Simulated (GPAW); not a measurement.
InPd:

```
CELL_PARAMETERS angstrom
3.27188 0.00000 0.00000
0.00000 3.27188 0.00000
0.00000 0.00000 3.27188
ATOMIC_POSITIONS crystal
In 0.00000 0.00000 0.00000
Pd 0.50000 0.50000 0.50000
```

The cell comes from a database or a generator and needn't be the stable form of this composition.

| Quantity | Value |
| --- | --- |
| Program | GPAW 26.7.0 |
| Task | relaxation of cell and atoms |
| Functional | revPBE |
| Potentials or basis | the program's PAW data sets (release 1.2.1) made for this functional |
| Cutoff | 600 eV |
| Basis | pw |
| k mesh | 8 × 8 × 8 |
| Occupations | fermi-dirac, width 0.05 eV |
| Spin | no spin polarisation |

At the start: pressure 5.8 GPa; volume 17.51 Å³/atom.

Question: How do energy, volume and symmetry change on relaxing?

Answer: Over 4 steps the energy falls by 15.1 meV/atom and the volume is 18.37 Å³/atom (+4.9 %); space group Pm-3m (No. 221, to 0.05 Å).

Step by step:
```csv
step,energy change (eV),largest force (eV/Å),pressure (GPa),volume (Å³)
1,0.0000,0.0000,5.80,35.03
2,-0.0109,0.0000,4.53,35.36
3,-0.0241,0.0000,2.41,35.97
4,-0.0301,0.0000,0.04,36.73
```

Final structure:
```yaml
crystal:
  lattice:
    - [3.32416, 0.00000, 0.00000]
    - [0.00000, 3.32416, 0.00000]
    - [0.00000, 0.00000, 3.32416]
  atoms:
    - { symbol: In, position: [0.00000, 0.00000, 0.00000] }
    - { symbol: Pd, position: [0.50000, 0.50000, 0.50000] }
```

Caveat: the real-space grid changes only in steps as the cell moves.

Timing: the revPBE cell relaxation behind this (2 atoms in its input) took 98 s (wall time) on one thread of Arm Neoverse N1. The host was shared with other jobs.
